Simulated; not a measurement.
The cell is BaCuTeF (P4/nmm) from a database of computed structures; cell and atoms were relaxed with r2SCAN. Ba is surrounded by 4 F at 2.66 Å and 4 Te at 3.57 Å; Cu is surrounded by 4 Te at 2.67 Å; Te is surrounded by 4 Cu at 2.67 Å and 4 Ba at 3.57 Å; F is surrounded by 4 Ba at 2.66 Å.

Space group P4/nmm:1 (No. 129). a = 4.419 Å, b = 4.419 Å, c = 9.429 Å, α = 90.00°, β = 90.00°, γ = 90.00°
```tsv
atom	site	symmetry	x	y	z
Ba	2c	4mm	0.0000	0.5000	0.6567
Cu	2a	-4m2	0.0000	0.0000	0.0000
Te	2c	4mm	0.5000	0.0000	0.8402
F	2b	-4m2	0.5000	0.5000	0.5000
```

3 runs of a plane-wave code on this cell differ in the functional (and in the settings that go with it). Levels are in eV from each run's valence top; v1 is the last filled band, c1 the first empty one.

Run A, mean stress +1.1 GPa (compression positive):
```tsv
point	v5	v3	v1	c1	c2	c3
Γ	-1.69	-0.63	0.00	0.95	1.86	1.94
X	-2.20	-0.94	-0.71	1.98	1.98	2.58
M	-2.09	-1.95	-1.54	2.35	2.35	2.96
```

Run B, mean stress +0.6 GPa (compression positive):
```tsv
point	v5	v3	v1	c1	c2	c3
Γ	-2.12	-0.62	0.00	2.63	3.45	3.62
X	-3.10	-1.12	-0.85	3.71	3.71	4.22
M	-2.86	-2.53	-2.33	3.94	3.94	4.78
```

Run C, mean stress +0.7 GPa (compression positive):
```tsv
point	v5	v3	v1	c1	c2	c3
Γ	-2.08	-0.60	0.00	1.95	2.76	2.95
X	-3.03	-1.10	-0.84	3.03	3.03	3.54
M	-2.81	-2.48	-2.27	3.25	3.25	4.08
```

Question: Match the runs to PBE, HSE06, PBE0.

Answer: A is PBE, B is PBE0, C is HSE06. In order of the gap: PBE 0.95, HSE06 1.95, PBE0 2.63 eV.

Spin-unpolarised throughout; all numbers are computed.

Spin-orbit coupling is left out, which matters wherever the heavy atoms make up the band edges.

The program warns that its thresholds are loose for a hybrid's stress.

The meshes of the hybrids are coarse, so their gaps aren't converged to the digits shown.

Wall-clock times with 8 atoms in the input: PBE band structure, 18 s; PBE relaxation, 59 s; r2SCAN relaxation, 98 s; HSE06 single point, 2.5 min; PBE0 single point, 2.6 min. They ran on 4 threads of Arm Neoverse V1. Launch command: `dft run input.yaml --threads 4 --pin off --max-ram 5529MiB --backend cpu --events-out ev --progress --plain --runs-dir out`. This isn't a like-for-like benchmark. The hosts were shared with other jobs. The program was a development build.
